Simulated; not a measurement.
ScS under changes of volume

One of the cells (17.233 Å³/atom); the others are scaled copies at fixed shape and fractional positions:

```
CELL_PARAMETERS angstrom
0.00000 2.58300 2.58300
2.58300 0.00000 2.58300
2.58300 2.58300 0.00000
ATOMIC_POSITIONS crystal
Sc 0.50000 0.50000 0.50000
S 0.00000 0.00000 0.00000
```

* Program: an electronic-structure code
* Functional: revPBE
* Potentials or basis: built-in PAW
* Cutoff: 420 eV (not typed: the program's choice for these potentials)
* k mesh: 9 × 9 × 9
* Occupations: fermi-dirac, width 0.05 eV
* Spin: no spin polarisation

```csv
volume (Å³/atom),energy over the lowest point (meV/atom),pressure (GPa)
16.199,72.09,13.4
16.544,46.69,10.4
16.889,27.37,7.7
17.233,13.55,5.3
17.578,?,?
17.923,0.31,1.1
18.267,0.00,-0.7
```

Problem. What does the run at 17.578 Å³/atom give?

Solution. Energy over the lowest point 4.69 meV/atom; pressure 3.1 GPa.

Worked out: A Birch-Murnaghan fit of order 3 (a polynomial in V^(-2/3)) to the other rows has its minimum at 18.12 Å³/atom with B0 = V·E''(V) = 94 GPa and B' = 4.1. It gives 4.68 meV/atom at 17.578 Å³/atom, against the run's 4.69, and -dE/dV = 3.0 GPa, against 3.1.

Energies are extrapolated to zero smearing.

Caveats: the PAW data sets come from PBE, with cores solved anew for the run's functional, which leaves a small shift of forces and pressure.

Cost: 7 timed runs behind this (revPBE single point; inputs of 2 atoms) took 0.63 to 0.92 s of wall time each (median 0.68 s), on 2 threads of Arm Neoverse V2. Launch command: `dft run input.yaml --threads 2 --pin off --max-ram 5120MiB --backend cpu --events-out ev --progress --plain --runs-dir out`. The hosts were shared, and the program was a development build.
